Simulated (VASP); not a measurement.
# GaAs (P6_3mc) in VASP: Born charges and dielectric tensor with LDA

Aim: the Born charges and dielectric tensor of GaAs with LDA.

Everything below comes from runs of VASP 6.6.1. Logs are shortened: lines on timing, memory, paths and dates and some standing lists are left out, and cuts for length are marked.

## Step 1: Starting point

The structure is hexagonal, space group P6_3mc (No. 186). Conventional cell: a = 3.954 Å, b = 3.954 Å, c = 6.520 Å, α = 90.00°, β = 90.00°, γ = 120.00°. Around Ga (site symmetry 3m) lie 4 As at 2.43 to 2.44 Å. As (site symmetry 3m) has 4 Ga at 2.43 to 2.44 Å as nearest neighbours.

Measurements of this composition are mostly on another form, of space group No. 216.

## Step 2: Born charges and dielectric tensor, LDA

The input, INCAR:

```
SYSTEM = GaAs
PREC = Accurate ; ENCUT = 600
EDIFF = 1E-8 ; ISMEAR = 0
SIGMA = 0.02 ; LREAL = .FALSE.
LASPH = .TRUE. ; NELM = 100
ALGO = Normal ; ISIF = 2
LWAVE = .FALSE. ; LCHARG = .FALSE.
GGA = CA ; LEPSILON = .TRUE.
IBRION = 8 ; NSW = 1
```

The input, KPOINTS:

```
Automatic mesh
0
G
  12 12 6
  0 0 0
```

The input, POSCAR:

```
GaAs
1.0
    3.9535700000      0.0000000000      0.0000000000
   -1.9767800000      3.4238900000      0.0000000000
    0.0000000000      0.0000000000      6.5200700000
Ga As
2 2
Direct
    0.3333300000      0.6666700000      0.0000500000
    0.6666700000      0.3333300000      0.5000500000
    0.3333300000      0.6666700000      0.3739500000
    0.6666700000      0.3333300000      0.8739500000
```

Potentials or basis: VASP PAW LDA potentials, release 64 (Ga_d, As).

The run is started by

```bash
cat potpaw_LDA.64/Ga_d/POTCAR potpaw_LDA.64/As/POTCAR > POTCAR
mpirun -np 1 vasp_std > vasp.out
```

OUTCAR:

```text
SYSTEM = GaAs
   PREC = Accurate
   ENCUT = 600
   EDIFF = 1E-8
   ISMEAR = 0
   LREAL = .FALSE.
   LASPH = .TRUE.
   NELM = 100
   ISIF = 2
   GGA = CA
   LEPSILON = .TRUE.
   IBRION = 8
   NSW = 1

 ion  position               nearest neighbor table
   1  0.333  0.667  0.000-   4 2.43   4 2.43   4 2.43   3 2.44
   2  0.667  0.333  0.500-   3 2.43   3 2.43   3 2.43   4 2.44
   3  0.333  0.667  0.374-   2 2.43   2 2.43   2 2.43   1 2.44
   4  0.667  0.333  0.874-   1 2.43   1 2.43   1 2.43   2 2.44

  LATTYP: Found a hexagonal cell.
 ALAT       =     3.9535700000
 C/A-ratio  =     1.6491601262

  Lattice vectors:

 A1 = (   3.9535700000,   0.0000000000,   0.0000000000)
 A2 = (  -1.9767800000,   3.4238900000,   0.0000000000)
 A3 = (   0.0000000000,   0.0000000000,   6.5200700000)

Analysis of symmetry for initial positions (statically):
=====================================================================
 Subroutine PRICEL returns:
 Original cell was already a primitive cell.

 Routine SETGRP: Setting up the symmetry group for a
 hexagonal supercell.

 Subroutine GETGRP returns: Found  4 space group operations
 (whereof  2 operations were pure point group operations)
 out of a pool of 24 trial point group operations.

The static configuration has the point symmetry C_1h.
 The point group associated with its full space group is C_2v.

Analysis of symmetry for dynamics (positions and initial velocities):
=====================================================================
 Subroutine PRICEL returns:
 Original cell was already a primitive cell.

 Routine SETGRP: Setting up the symmetry group for a
 hexagonal supercell.

 Subroutine GETGRP returns: Found  4 space group operations
 (whereof  2 operations were pure point group operations)
 out of a pool of 24 trial point group operations.

The dynamic configuration has the point symmetry C_1h.
 The point group associated with its full space group is C_2v.

 Subroutine INISYM returns: Found  4 space group operations
 (whereof  2 operations are pure point group operations),
 and found     1 'primitive' translations

----------------------------------------------------------------------------------------

                                     Primitive cell

  volume of cell :      88.2595

  direct lattice vectors                    reciprocal lattice vectors
     3.953570000  0.000000000  0.000000000     0.252935954  0.146032359  0.000000000
    -1.976780000  3.423890000  0.000000000     0.000000000  0.292065458  0.000000000
     0.000000000  0.000000000  6.520070000     0.000000000  0.000000000  0.153372586

  length of vectors
     3.953570000  3.953565720  6.520070000     0.292065142  0.292065458  0.153372586

  position of ions in fractional coordinates (direct lattice)
     0.333330000  0.666670000  0.000050000
     0.666670000  0.333330000  0.500050000
     0.333330000  0.666670000  0.373950000
     0.666670000  0.333330000  0.873950000

  ion indices of the primitive-cell ions
   primitive index   ion index
                 1           1
                 2           2
                 3           3
                 4           4

----------------------------------------------------------------------------------------

 KPOINTS: Automatic mesh

Automatic generation of k-mesh.
 Grid dimensions read from file:
 generate k-points for:   12   12    6

 Generating k-lattice:

  Cartesian coordinates                     Fractional coordinates (reciprocal lattice)
     0.021077996  0.012169363  0.000000000     0.083333333  0.000000000  0.000000000
     0.000000000  0.024338788  0.000000000     0.000000000  0.083333333  0.000000000
     0.000000000  0.000000000  0.025562098     0.000000000  0.000000000  0.166666667

  Length of vectors
     0.024338762  0.024338788  0.025562098
[... 748 lines left out ...]
  free energy    TOTEN  =        -3.97443297 eV

  energy without entropy =       -3.97443297

------------------------ aborting loop because EDIFF is reached ----------------------------------------

--------------------------------------- Ionic step        2  -------------------------------------------

------------------------ aborting loop because EDIFF is reached ----------------------------------------

--------------------------------------- Ionic step        3  -------------------------------------------

------------------------ aborting loop because EDIFF is reached ----------------------------------------

 PIEZOELECTRIC TENSOR FIELD DIRECTION 3  (e Angst)
 -----------------------------------------------------------------------------
     2.33091  0.00009  0.00000           (  0.02524  0.00000  0.00000)
     0.00009  2.33100  0.00000           (  0.00000  0.02524  0.00000)
     0.00000  0.00000 -5.15813           (  0.00000  0.00000 -0.04572)

 PIEZOELECTRIC TENSOR FIELD DIRECTION 3  (C/m^2)
 -----------------------------------------------------------------------------
     0.42313  0.00002  0.00000
     0.00002  0.42315  0.00000
     0.00000  0.00000 -0.93636

[... ionic steps 4 to 9 ...]

--------------------------------------- Ionic step       10  -------------------------------------------

------------------------ aborting loop because EDIFF is reached ----------------------------------------

[... ionic steps 11 to 11 ...]

--------------------------------------- Ionic step       12  -------------------------------------------

 Free energy of the ion-electron system (eV)
  ---------------------------------------------------
  ---------------------------------------------------
  free energy    TOTEN  =        -0.05623831 eV

  energy without entropy =       -0.05623831

------------------------ aborting loop because EDIFF is reached ----------------------------------------

 INTERNAL STRAIN TENSOR  FOR ION    3  DIRECTION 3   (eV/Angst):
 -----------------------------------------------------------------------------
     4.56262 -0.03004 -0.06461
    -0.03004  4.52791  0.03730
     0.06955 -0.04015 -8.03804

 MACROSCOPIC STATIC DIELECTRIC TENSOR (including local field effects in DFT)
 ------------------------------------------------------
          16.584536    -0.000722     0.000000
          -0.000722    16.583654     0.000000
           0.000000     0.000000    14.854489
 ------------------------------------------------------

 PIEZOELECTRIC TENSOR (including local field effects)  for field in x, y, z        (e  Angst)
          XX          YY          ZZ          XY          YZ          ZX
  --------------------------------------------------------------------------------
  x     0.00000     0.00000     0.00000     0.00000    -0.00049     2.41593
  y     0.00000     0.00000    -0.00000     0.00000     2.41536    -0.00048
  z     2.33091     2.33100    -5.15813     0.00009     0.00000     0.00000

 PIEZOELECTRIC TENSOR (including local field effects)  for field in x, y, z        (C/m^2)
          XX          YY          ZZ          XY          YZ          ZX
  --------------------------------------------------------------------------------
  x     0.00000     0.00000     0.00000     0.00000    -0.00009     0.43856
  y     0.00000     0.00000    -0.00000     0.00000     0.43846    -0.00009
  z     0.42313     0.42315    -0.93636     0.00002     0.00000     0.00000

 BORN EFFECTIVE CHARGES (including local field effects) (in |e|, cummulative output)
 ---------------------------------------------------------------------------------
 ion    1
    1     1.91788    -0.00002     0.00002
    2    -0.00002     1.91785    -0.00001
    3    -0.00003     0.00002     2.13582
 ion    2
    1     1.91788    -0.00002    -0.00002
    2    -0.00002     1.91785     0.00001
    3     0.00003    -0.00002     2.13582
 ion    3
    1    -1.91788     0.00002    -0.00000
    2     0.00002    -1.91785     0.00000
    3    -0.00002     0.00001    -2.13582
 ion    4
    1    -1.91788     0.00002     0.00000
    2     0.00002    -1.91785    -0.00000
    3     0.00002    -0.00001    -2.13582

 INTERNAL STRAIN TENSOR FOR ION    4 for displacements in x,y,z  (eV/Angst):
          X           Y           Z          XY          YZ          ZX
  --------------------------------------------------------------------------------
  x     0.00692    -0.00635     0.00154     6.84472     0.03827     5.13937
  y     7.11458    -7.11489    -0.00089    -0.44785     4.72819    -0.02027
  z     4.56262     4.52791    -8.03804    -0.03004     0.04015     0.06461

 SECOND DERIVATIVES (NOT SYMMETRIZED)
 ------------------------------------
               1X          1Y          1Z          2X          2Y          2Z          3X          3Y          3Z          4X          4Y          4Z
  1X    -9.313767   -0.000930   -0.000043   -0.375701    0.000114   -0.000583    0.596915   -0.001025   -0.000709    9.092552    0.001842    0.001335
  1Y    -0.000930   -9.314814    0.000025    0.000114   -0.375568    0.000337   -0.001025    0.595729    0.000409    0.001842    9.094653   -0.000771
  1Z    -0.000874    0.000504  -11.167819    0.000961   -0.000555    1.622429   -0.000217    0.000125    5.753562    0.000129   -0.000075    3.791827
  2X    -0.375701    0.000114    0.000583   -9.313767   -0.000930    0.000043    9.092552    0.001842   -0.001335    0.596915   -0.001025    0.000709
  2Y     0.000114   -0.375568   -0.000337   -0.000930   -9.314814   -0.000025    0.001842    9.094653    0.000771   -0.001025    0.595729   -0.000409
  2Z    -0.000961    0.000555    1.622429    0.000874   -0.000504  -11.167819   -0.000129    0.000075    3.791827    0.000217   -0.000125    5.753562
  3X     0.600753   -0.000274   -0.000604    9.094079    0.000954    0.000014   -9.690633   -0.001923    0.001336   -0.004199    0.001243   -0.000746
  3Y    -0.000274    0.600435    0.000348    0.000954    9.095154   -0.000008   -0.001923   -9.692825   -0.000771    0.001243   -0.002764    0.000430
  3Z    -0.001149    0.000664    5.707123   -0.001229    0.000710    3.815260    0.001507   -0.000870  -11.650849    0.000871   -0.000503    2.128466
  4X     9.094079    0.000954   -0.000014    0.600753   -0.000274    0.000604   -0.004199    0.001243    0.000746   -9.690633   -0.001923   -0.001336
  4Y     0.000954    9.095154    0.000008   -0.000274    0.600435   -0.000348    0.001243   -0.002764   -0.000430   -0.001923   -9.692825    0.000771
  4Z     0.001229   -0.000710    3.815260    0.001149   -0.000664    5.707123   -0.000871    0.000503    2.128466   -0.001507    0.000870  -11.650849

 Eigenvectors and eigenvalues of the dynamical matrix
 ----------------------------------------------------

   1 f  =    8.099278 THz    50.889261 2PiTHz  270.162818 cm-1    33.495905 meV
             X         Y         Z           dx          dy          dz
     -0.000016  2.282605  0.000326    -0.257522   -0.438865    0.000002
      1.976806  1.141285  3.260361    -0.257522   -0.438865   -0.000002
     -0.000016  2.282605  2.438180     0.248492    0.423476   -0.000003
      1.976806  1.141285  5.698215     0.248492    0.423476    0.000003
[... 71 lines left out ...]
  12 f/i=    0.004998 THz     0.031404 2PiTHz    0.166718 cm-1     0.020670 meV
             X         Y         Z           dx          dy          dz
     -0.000016  2.282605  0.000326    -0.000331    0.000191    0.490625
      1.976806  1.141285  3.260361     0.000331   -0.000191    0.490625
     -0.000016  2.282605  2.438180     0.000309   -0.000178    0.509202
      1.976806  1.141285  5.698215    -0.000309    0.000178    0.509202

--------------------------------------------------------------------------------------------------------

 MACROSCOPIC STATIC DIELECTRIC TENSOR IONIC CONTRIBUTION
 ------------------------------------------------------
           1.556168    -0.000149     0.000000
          -0.000149     1.555991     0.000000
           0.000000     0.000000     1.961979
 ------------------------------------------------------

 ELASTIC MODULI CONTR FROM IONIC RELAXATION (kBar)
 Direction    XX          YY          ZZ          XY          YZ          ZX
 --------------------------------------------------------------------------------
 XX        -269.7100    112.3623    139.2542     12.0712     -0.0000     -0.0000
 YY         112.3623   -269.5847    139.0789    -11.9640      0.0000     -0.0000
 ZZ         139.2542    139.0789   -246.2704     -0.1515      0.0000      0.0000
 XY          12.0712    -11.9640     -0.1515   -177.6118      0.0000     -0.0000
 YZ          -0.0000     -0.0000      0.0000      0.0000    -83.6561     -0.4127
 ZX          -0.0000      0.0000      0.0000      0.0000     -0.4127    -97.0212
 --------------------------------------------------------------------------------

 PIEZOELECTRIC TENSOR IONIC CONTR  for field in x, y, z        (C/m^2)
          XX          YY          ZZ          XY          YZ          ZX
  --------------------------------------------------------------------------------
  x    -0.00000     0.00000     0.00000     0.00000    -0.00248    -0.36560
  y    -0.00000     0.00000     0.00000     0.00000    -0.33946     0.00106
  z    -0.36975    -0.36948     0.65407     0.00023    -0.00000    -0.00000
```

Run time: 2.6 h. Hardware: 1 thread of Intel Xeon Platinum 8488C (Sapphire Rapids), shared host; peak memory 2.2 GiB.

Results:

```
Band gap on the k mesh                                  : 0.51 eV, direct
Electronic dielectric tensor (diagonal)                 : 16.58, 16.58, 14.85
Born charges (mean of the diagonal)                     : Ga +1.99; As -1.99 e
Highest phonon frequency at Γ, LO-TO splitting left out : 270 cm⁻¹
```

Levels at points of the mesh, in eV from the valence-band top:
| k point | band 14 | band 15 | band 16 | band 17 | band 18 | band 19 | band 20 | band 21 | band 22 |
| --- | --- | --- | --- | --- | --- | --- | --- | --- | --- |
| (0.00, 0.00, 0.00) | -1.30 | -1.30 | -0.20 | 0.00 | 0.00 | 0.51 | 0.64 | 3.41 | 3.41 |
| (0.50, 0.00, 0.00) | -6.01 | -4.30 | -2.84 | -2.56 | -1.28 | 1.18 | 2.26 | 3.69 | 4.50 |
| (0.50, 0.50, 0.00) | -6.01 | -4.30 | -2.84 | -2.56 | -1.28 | 1.18 | 2.26 | 3.69 | 4.50 |
| (0.00, 0.00, 0.50) | -4.39 | -0.75 | -0.75 | -0.75 | -0.75 | 1.40 | 1.40 | 4.26 | 4.26 |
| (0.50, 0.00, 0.50) | -6.94 | -2.31 | -2.31 | -2.19 | -2.19 | 1.17 | 1.17 | 2.81 | 2.81 |
| (0.50, 0.50, 0.50) | -6.94 | -2.31 | -2.31 | -2.19 | -2.19 | 1.17 | 1.17 | 2.81 | 2.81 |

Phonon frequencies in cm⁻¹ (negative: imaginary):
```
              q point                              frequencies
(0.000, 0.000, 0.000)  0 0 0 55 55 207 239 259 259 268 270 270
```

Electronic dielectric tensor:
```
16.58  0.00  0.00
 0.00 16.58  0.00
 0.00  0.00 14.85
```

Born effective charge tensors (e):
atom 1, Ga
```
1.92 0.00 0.00
0.00 1.92 0.00
0.00 0.00 2.14
```
atom 2, Ga
```
1.92 0.00 0.00
0.00 1.92 0.00
0.00 0.00 2.14
```
atom 3, As
```
-1.92  0.00  0.00
 0.00 -1.92  0.00
 0.00  0.00 -2.14
```
atom 4, As
```
-1.92  0.00  0.00
 0.00 -1.92  0.00
 0.00  0.00 -2.14
```

Caveat: the gap is small at this level, which inflates the dielectric constant. A k mesh can miss the band edges.
